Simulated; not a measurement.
**Computed properties of VSe**

```
V Se
1.0
     3.58200    0.00000    0.00000
    -1.79100    3.10210    0.00000
     0.00000    0.00000    5.99200
V Se
2 2
Direct
  0.00000 0.00000 0.00000
  0.00000 0.00000 0.50000
  0.33333 0.66667 0.25000
  0.66667 0.33333 0.75000
```

Atoms are numbered in the order listed.

The geometry is COD entry 1538290, unchecked; take it as a test cell. It is an old determination, and later ones may differ.

Other magnetic orders may lie lower; this is the state that the run reached.

All numbers are computed: DFT, PBE, all-electron LAPW, scalar-relativistic; DFT, PBE, PAW with the program's default frozen-core files, scalar-relativistic; DFT, PBE, all-electron PAW with datasets made for the crystal, scalar-relativistic.

For LAPW: a Γ-centred 11×11×6 k mesh, Fermi–Dirac smearing of 0.08 eV, basis error target 1 meV/atom, spin-polarised from start moments V1 1.5, V2 1.5 μB. PAW takes a cutoff of 420 eV at this cell. The crystal-made all-electron datasets (AE datasets) take a cutoff of 340 eV at this cell. The runs share mesh, smearing and spin set-up. Values come from LAPW unless marked.

```yaml
Pressure_at_this_cell: 5.09 GPa
Band_gap: "none: bands cross the Fermi level, a metal"
Stress_xx_yy_zz_compression_positive: 6.29, 6.29, 2.70 GPa
Moment_of_the_cell: 4.08 μB
Moments_in_the_spheres: V1 1.85, Se3 -0.02 μB
Density_of_states_at_the_Fermi_level_0.2_eV_bin: 4.03 states/eV per cell
Löwdin_charges_with_0.31_e_of_the_cell_spilling_out_of_the_atomic_basis_so_their_sizes_and_signs_hang_on_that_basis: V1 0.50, Se3 -0.34 e
Bader_charges_from_the_PAW_run: V1 +1.09, Se3 -1.09 e
Contact_hyperfine_fields_crystal-made_datasets: V1 -6.4, Se3 -5.3 T, core polarisation included, positive along the moment of the spin-up electrons
Volume_per_atom: 16.65 Å³
```

Timing: 3 timed runs behind this (inputs of 4 atoms) needed 38 to 80 s of wall time each, on one thread (processor not recorded). The program was a development build.
